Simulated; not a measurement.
Crystal: ThH2.

```
Th H
1.0
    -2.05000    2.05000    2.51500
     2.05000   -2.05000    2.51500
     2.05000    2.05000   -2.51500
Th H
1 2
Direct
  0.00000 0.00000 0.00000
  0.25000 0.75000 0.50000
  0.75000 0.25000 0.50000
```

Base run:

```yaml
Program: an electronic-structure code
Functional: PBE
Potentials_or_basis: built-in PAW
Cutoff: "420 eV (not typed: the program's choice for these potentials)"
k_mesh: 9 × 9 × 9
Occupations: gaussian, width 0.05 eV
Spin: no spin polarisation
```

Its results: band gap on the k mesh none (metal or under the smearing width); pressure -3.3 GPa.

Problem. The run is repeated on the same cell with these changes: functional from PBE to PBEsol; occupations from gaussian, width 0.05 eV to gaussian, width 0.1 eV. What comes out?

Solution. Band gap on the k mesh none (metal or under the smearing width); pressure -6.0 GPa.

Caveats: spin-orbit coupling is left out, which moves the levels of the heavy elements; the PAW data sets come from PBE, with cores solved anew for the run's functional, which leaves a small shift of forces and pressure (some runs).

Wall-clock times with 3 atoms in the input: PBE single point, 0.94 s; PBEsol single point, 1 s. They ran on 2 threads of Intel Xeon Platinum 8375C (Ice Lake). The times give a sense of scale, and aren't a controlled comparison. The hosts were shared, and the program was a development build.
